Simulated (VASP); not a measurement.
Runs of VASP 6.6.1 on FeBiO3. It takes space group R3c (No. 161, trigonal). Conventional cell: a = 5.588 Å, b = 5.588 Å, c = 13.867 Å, α = 90.00°, β = 90.00°, γ = 120.00°. Around Bi (site symmetry 3) lie 6 O at 2.31 to 2.52 Å. Fe (site symmetry 3) is surrounded by 6 O at 1.94 to 2.12 Å. O (site symmetry 1) has 2 Fe at 1.94 to 2.12 Å as nearest neighbours. 

```csv
spin,gap on the mesh (eV),pressure (GPa),moment (μB),largest force (eV/Å)
off,none,(a),-,1.27
"collinear, antiferromagnetic start",2.80,2.5,0.00,0.41
"collinear, ferromagnetic start",2.19,3.3,10.00,0.41
"collinear, random start",2.19,3.3,10.00,0.41
"collinear, ferrimagnetic start",2.80,2.5,0.00,0.41
```

Alike in all rows: task single point; level PBE+U; potentials or basis VASP PAW PBE potentials, release 64 (Bi_d, Fe, O); Fe d U = 6 eV; cell as given; k mesh 5 × 5 × 5; cutoff (eV) 520; smearing fermi-dirac 0.05 eV.

Task: Fill in the values left out.

Result: (a) -6.1.

Caveats: spin-orbit coupling is left out, which as a rule narrows the gap of such compounds by several tenths of an eV (some runs); an odd mesh through Γ misses points on the zone boundary, where band edges often lie (some runs); spin-orbit coupling is left out, which moves the levels of the heavy elements (some runs); U without spin polarisation on a metal has little footing (some runs); forces of over 1 eV/Å show positions far from the minimum, so gaps and moduli don't describe the material at rest (some runs).

A k mesh can miss the band edges, and the runs leave out spin-orbit coupling on Bi.

A gap of «none» marks a metal or a gap under the smearing width.

Cost: 5 timed runs behind this (PBE+U single point; inputs of 10 atoms) took 1.9 to 4 min of wall time each (median 3.6 min), on one MPI rank of Intel Xeon 6975P-C (Granite Rapids). Launch command: `mpirun -np 1 vasp_std > vasp.out`. The hosts were shared, so the times are rough.
